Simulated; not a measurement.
# How much do the gradients of BHO₂ depend on the method?

Cell: a Materials Project structure (computed, not necessarily an observed phase), taken as it stands.

Space group P2_1/c (No. 14); a = 6.7019, b = 8.8981, c = 7.0018 Å, β = 93.76°.

| site | Wyckoff | site symmetry | x | y | z |
| --- | --- | --- | --- | --- | --- |
| B1 | 4e | 1 | 0.5266 | 0.2137 | 0.2415 |
| B5 | 4e | 1 | 0.8356 | 0.1631 | 0.1009 |
| B9 | 4e | 1 | 0.6699 | 0.9582 | 0.2680 |
| H13 | 4e | 1 | 0.8707 | 0.8617 | 0.4882 |
| H17 | 4e | 1 | 0.0723 | 0.1301 | 0.9545 |
| H21 | 4e | 1 | 0.6797 | 0.9516 | 0.5752 |
| O25 | 4e | 1 | 0.3840 | 0.3095 | 0.2929 |
| O29 | 4e | 1 | 0.5061 | 0.0636 | 0.2848 |
| O33 | 4e | 1 | 0.6912 | 0.2631 | 0.1499 |
| O37 | 4e | 1 | 0.8198 | 0.0141 | 0.1443 |
| O41 | 4e | 1 | 0.9921 | 0.2141 | 0.0031 |
| O45 | 4e | 1 | 0.7761 | 0.9490 | 0.4715 |

One atom of each set is listed.

First run. Method: Kohn–Sham DFT, PBE, plane waves and PAW, scalar-relativistic, 420 eV cutoff, Γ-centred 4×3×3 k-points, Fermi–Dirac smearing 0.02 eV.

| site | V_zz (10²¹ V/m²) | η |
| --- | --- | --- |
| B1 | 2.38 | 0.26 |
| B5 | 2.41 | 0.15 |
| B9 | 0.72 | 0.70 |
| H13 | 2.61 | 0.16 |
| H17 | 2.99 | 0.11 |
| H21 | 2.67 | 0.16 |
| O25 | 9.82 | 0.32 |
| O29 | 8.38 | 0.39 |
| O33 | 8.37 | 0.46 |
| O37 | 8.33 | 0.40 |
| O41 | 9.07 | 0.72 |
| O45 | -13.58 | 0.27 |

Second run. The same atoms and settings, except that the functional is r2SCAN and the cutoff is 500 eV.

(1) What does the second run give?

Answers

(1) 

```json
{"site": "B1", "V_zz": "2.54", "η": "0.25", "change of V_zz": "+0.16"}
{"site": "B5", "V_zz": "2.56", "η": "0.15", "change of V_zz": "+0.15"}
{"site": "B9", "V_zz": "0.75", "η": "0.67", "change of V_zz": "+0.03"}
{"site": "H13", "V_zz": "2.50", "η": "0.16", "change of V_zz": "-0.11"}
{"site": "H17", "V_zz": "2.89", "η": "0.12", "change of V_zz": "-0.10"}
{"site": "H21", "V_zz": "2.57", "η": "0.17", "change of V_zz": "-0.10"}
{"site": "O25", "V_zz": "9.81", "η": "0.33", "change of V_zz": "-0.01"}
{"site": "O29", "V_zz": "8.40", "η": "0.38", "change of V_zz": "+0.02"}
{"site": "O33", "V_zz": "8.41", "η": "0.46", "change of V_zz": "+0.04"}
{"site": "O37", "V_zz": "8.34", "η": "0.39", "change of V_zz": "+0.01"}
{"site": "O41", "V_zz": "9.30", "η": "0.70", "change of V_zz": "+0.23"}
{"site": "O45", "V_zz": "-13.76", "η": "0.29", "change of V_zz": "-0.18"}
```

The largest change of V_zz is on O41, from 9.07 to 9.30. In per cent, |V_zz| changes by +5 to +7 on B, -4 to -3 on H, 0 to +3 on O (all sites that start above 0.5).

The lattice is static: at room temperature water may turn and average the couplings of its hydrogen.
For the first run: At this cell the principal stresses reach 5 GPa in size with PBE, which can matter for small gradients. The largest force is 0.4 eV/Å, so the atoms aren't at the calculated equilibrium and relaxing them would move these values.

Of two timed runs behind this (inputs of 48 atoms), the shorter needed 1.7 min of wall time and the longer 3.3 min, on one thread of Arm Neoverse V2. Launch command: `dft run input.yaml --threads 1 --pin off --max-ram 2560MiB --backend cpu --events-out ev --progress --plain --runs-dir out`. The hosts were shared, and the program was a development build.
